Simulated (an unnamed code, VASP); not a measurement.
Two plane-wave programs on Ti2C

```
CELL_PARAMETERS angstrom
1.54070 0.88952 4.81377
-1.54070 0.88952 4.81377
0.00000 -1.77905 4.81377
ATOMIC_POSITIONS crystal
Ti 0.75450 0.75450 0.75450
Ti 0.24550 0.24550 0.24550
C 0.50000 0.50000 0.50000
```

The cell comes from a database or a generator and needn't be the stable form of this composition.

Alike in both runs: task single point; functional PBE; k mesh 10 × 10 × 10; occupations fermi-dirac, width 0.05 eV; no spin polarisation.

|  | VASP | unnamed code |
| --- | --- | --- |
| version | VASP 6.6.1 | unnamed code |
| potentials or method | VASP PAW PBE potentials, release 64 (Ti_sv, C) | unnamed-code PAW |
| plane-wave cutoff (eV) | 520 | 420 |
| valence electrons in the cell | 28 | 28 |

The unnamed code gave:

```
gap on the k mesh at the Fermi level (eV)       : none
pressure (GPa)                                  : 0.6
largest component of the traceless stress (GPa) : 0.23
rms of the force components (eV/Å)              : 0.007
```

Task: Estimate VASP's values.

Result: gap on the k mesh at the Fermi level (eV): none; pressure (GPa): 0.7; largest component of the traceless stress (GPa): 0.20; rms of the force components (eV/Å): 0.020.

Atom by atom the forces differ by 0.014 eV/Å (rms over components). A gap of «none» marks a metal or a gap that the smearing closes.

Time and hardware:

|  | VASP | unnamed code |
| --- | --- | --- |
| wall time | not given | 1.9 s |
| run on | 1 core | 2 threads |
| processor | Intel Xeon Platinum 8375C (Ice Lake) | Arm Neoverse V2 |
| launch command | `mpirun -np 1 vasp_std > vasp.out` | `dft run input.yaml --threads 2 --pin off --max-ram 5120MiB --backend cpu --events-out ev --progress --plain --runs-dir out` |

Each run was timed once on a host shared with other jobs, which can slow it. A run may also have computed things that aren't shown. The unnamed code was a development build.
